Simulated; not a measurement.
## Compressing SrZn$_{2}$As$_{2}$: a fit and a missing row

SrZn$_{2}$As$_{2}$, P-3m1, a = 4.256 Å, c = 7.311 Å. The structure is a Materials Project entry; whether it is the stable form wasn't checked. The program: PBE, PAW, 420 eV, Γ-centred 12×12×6 mesh on 5 atoms, Gaussian smearing 0.02 eV; no spin polarisation. Shape and atoms are relaxed at each volume; pressure is positive in compression.

| V (Å³/atom) | P (GPa) |
| --- | --- |
| 20.185 | 9.16 |
| 20.873 | 6.28 |
| 21.562 | ? |
| 22.250 | 1.76 |
| 22.938 | 0.00 |
| 23.626 | -1.50 |
| 24.314 | -2.77 |
| 25.232 | -4.17 |

Take V0 = 22.938 Å³/atom, fit the third-order Birch–Murnaghan form to the other rows, and predict the missing pressure.

With the Eulerian strain f = ½[(V0/V)^(2/3) − 1] and y = P/[3f(1 + 2f)^(5/2)], the form is the line y = B0 + 1.5 B0 (B0′ − 4) f. Rows (f, y): 0.04449, 55.5; 0.03246, 55.1; 0.01025, 54.4; -0.00975, 53.9; -0.01905, 53.4; -0.03078, 52.9. Means f = 0.004603, y = 54.200; Σ(Δf)² = 0.004416, ΣΔfΔy = 0.1473; the slope is their ratio. y = 54.05 + 33.35 f GPa, so B0 = 54.0 GPa and B0′ = 4 + 2 × (33.35)/(3 × 54.05) = 4.41. At V = 21.562, f = 0.02105, y = 54.75 and P = 3.83 GPa. The run gave 3.83 GPa, the same to the digits shown.

Cost: 8 runs of about 14 core-minutes in all, on Arm Neoverse V2 (shared hosts).